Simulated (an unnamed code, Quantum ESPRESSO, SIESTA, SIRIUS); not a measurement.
## LaP: 4 runs at one level of theory

```
CELL_PARAMETERS angstrom
0.00000 3.01250 3.01250
3.01250 0.00000 3.01250
3.01250 3.01250 0.00000
ATOMIC_POSITIONS crystal
La 0.00000 0.00000 0.00000
P 0.50000 0.50000 0.50000
```

Alike in all runs: task single point; functional PBEsol; k mesh 8 × 8 × 8; occupations fermi-dirac, width 0.05 eV; no spin polarisation; no spin-orbit coupling. A missing gap at this level doesn't show that the real crystal is a metal. Pressure is positive in compression and, in plane waves, holds the error of the finite cutoff.

| program and potentials | plane-wave cutoff (eV) | notes | band gap (eV) | pressure (GPa) |
| --- | --- | --- | --- | --- |
| SIESTA, files PseudoDojo sr-pbesol-0.4.1-standard, DZP (energy shift 0.003 Ry; two zetas on semicore shells) | - | atomic basis | no gap | -0.47 |
| unnamed code, all-electron LAPW, scalar-relativistic | - | - | no gap | -1.68 |
| SIRIUS, PseudoDojo 0.4.1 PBEsol standard (scalar relativistic) | 1500 | - | no gap | -1.80 |
| Quantum ESPRESSO, GBRV 1.5 PBEsol | 612 | - | no gap | -1.71 |

None finds a gap. The pressure spans -1.80 (SIRIUS, PseudoDojo 0.4.1 PBEsol standard (scalar relativistic)) to -0.47 GPa (SIESTA, files PseudoDojo sr-pbesol-0.4.1-standard, DZP (energy shift 0.003 Ry; two zetas on semicore shells)), with all-electron results at -1.68. Rows in atomic bases carry the error of their basis and grid, which can be large.

Differences between rows come from potentials, basis sets and numerical settings, since the functional is the same but for its coding. Runs on potential files found faulty are left out.

Wall time of the runs with 2 atoms in the input: PBEsol single point in the unnamed code, 2.3 s on 2 threads. They ran on AMD EPYC 7R43 (Zen 3) or Arm Neoverse V1. Each time covers all that its run computed. The hosts were shared with other jobs. The unnamed code was a development build. The version of Quantum ESPRESSO was 7.5.
